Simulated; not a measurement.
Take a crystal in which S has been replaced by Se on all its sites, with the cell rescaled by a rough guess (in some cases also distorted within its space group) and nothing relaxed:

```yaml
crystal:
  lattice:
    - [3.56067, 0.00000, 0.00000]
    - [0.00000, 3.31015, 3.35999]
    - [0.00000, -3.31015, 3.35999]
  atoms:
    - { symbol: Rb, position: [0.00000, 0.62855, 0.62855] }
    - { symbol: H, position: [0.00000, 0.09791, 0.09791] }
    - { symbol: Se, position: [0.50000, 0.14154, 0.14154] }
```

Theory: DFT PBE, scalar-relativistic, plane waves, PAW.

Settings: cutoff 420 eV, Γ-centred mesh 8×6×6 on the computed 3-atom cell, Gaussian smearing of 0.02 eV; no spin polarisation.

Will this cell want to expand or contract, and how hard?

The pressure is -1.1 GPa (positive in compression), so the cell would contract.

Is it a metal on this mesh?

No: the gap is 0.72 eV, the least direct gap 0.78 eV.

What is its energy against the elements in their standard states?

-0.500 eV/atom at this unrelaxed geometry, with the elements in the same functional.

Timing: 4 timed runs behind this took 4.1 to 13 s of wall time each, on one thread (processor not recorded). For example: PBE single point, 13 s. Launch command of the longest: `dft run input.yaml --threads 1 --pin off --max-ram 1331MiB --backend cpu --events-out ev --progress --plain --runs-dir out`. The program was a development build.
